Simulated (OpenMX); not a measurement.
Sn2Ir:

```
Ir Sn
1.0
     0.00000    3.16900    3.16900
     3.16900    0.00000    3.16900
     3.16900    3.16900    0.00000
Ir Sn
1 2
Direct
  0.00000 0.00000 0.00000
  0.75000 0.75000 0.75000
  0.25000 0.25000 0.25000
```

Base run:

| Property | Result |
| --- | --- |
| Program | OpenMX 3.8.5 |
| Functional | PBE |
| Dispersion | D3(BJ) |
| Potentials or basis | OpenMX 2013 PBE set, Ir7.0-s3p2d2f1, Sn7.0-s3p2d2, grid cutoff 500 Ry |
| k mesh | 5 × 5 × 5 |
| Occupations | fermi-dirac, width 0.05 eV |
| Spin | no spin polarisation |

Its results: band gap on the k mesh none (metal or under the smearing width); pressure -1.6 GPa.

**Question.** After a change of settings the same cell gave: band gap on the k mesh none (metal or under the smearing width); pressure 2.4 GPa. Which change was it?
A. dispersion from D3(BJ) to none
B. dispersion from D3(BJ) to D4
C. dispersion from D3(BJ) to D3

**Answer.** A.

Dispersion adds attraction, which lowers the pressure at fixed volume and, as a term added to the energy, leaves the levels alone.

Caveats: the basis of atomic orbitals isn't converged, which shifts pressures, moduli and gaps; pairwise dispersion overbinds metals, which lowers pressure and volume (some runs).

Wall times with 3 atoms in the input: PBE single point, 4.4 min; PBE+D3 single point, 4.4 min; PBE+D3(BJ) single point, 4.5 min; PBE+D4 single point, 4.6 min. They ran on one thread of AMD EPYC 7R43 (Zen 3). Each time covers all that its run computed. The hosts were shared, so the times are rough.
